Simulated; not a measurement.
Simulated. Plane-wave DFT: an element X is put into a periodic supercell of the crystal below and the atoms relax. X is one of the candidates, and is told by the neutral defect's formation energy over the elements (uncorrected), its moments where the run had spin, and its relaxed neighbours, eight at most.

```
cell
1.0
     3.2184    0.0000    0.0000
    -1.6092    2.7872    0.0000
     0.0000    0.0000    5.2431
Ga N
2 2
Direct
  0.6667 0.3333 0.4991
  0.3333 0.6667 0.9991
  0.6667 0.3333 0.8759
  0.3333 0.6667 0.3759
```

| quantity | value |
| --- | --- |
| host atoms in supercell | 36 |
| functional | PBE |
| wave cutoff | 420 eV |
| k mesh | 2, 2, 2 |
| k shift | 0.5, 0.5, 0.5 mesh steps |
| gaussian smearing | 0.02 eV |
| start displacement | 0 angstrom |
| electrons started on | no chosen atoms |
| candidate elements | H, P, Ca, Se, In, Bi |
| found formation energy | 4.622 eV |
| found largest move from host sites | 0.427 angstrom |

| supercell vector | supercell times a (host cell vectors) | supercell times b (host cell vectors) | supercell times c (host cell vectors) |
| --- | --- | --- | --- |
| A | 2 | 1 | 1 |
| B | -1 | 1 | 1 |
| C | -1 | -2 | 1 |

```tsv
change element	change kind	change place a (host cell vectors)	change place b (host cell vectors)	change place c (host cell vectors)
X	on Ga	-0.3333	-0.6667	1.4991
```

| found neighbour element | found neighbour distance (angstrom) |
| --- | --- |
| N | 2.261 |
| N | 2.261 |
| N | 2.261 |
| N | 2.338 |

Task: Which element is X?

Result: Bi.

Caveats: the atoms kept the symmetry of the start, so a distorted state could lie lower; the supercell is small.

Cost: 4 timed runs behind this (inputs of 4 to 36 atoms) took 1.5 to 35 s of wall time each, on 8 threads of Arm Neoverse V1. Among them: PBE single point (36 atoms), 3.7 s; PBE cell relaxation (4 atoms), 5.6 s; PBE relaxation (36 atoms), 35 s. Launch command: `dft run input.yaml --threads 8 --pin off --max-ram 16384MiB --backend cpu --events-out ev --progress --plain --runs-dir out`. The times give a sense of scale, and aren't a controlled comparison. The machines were shared with other jobs. The program was a development build.
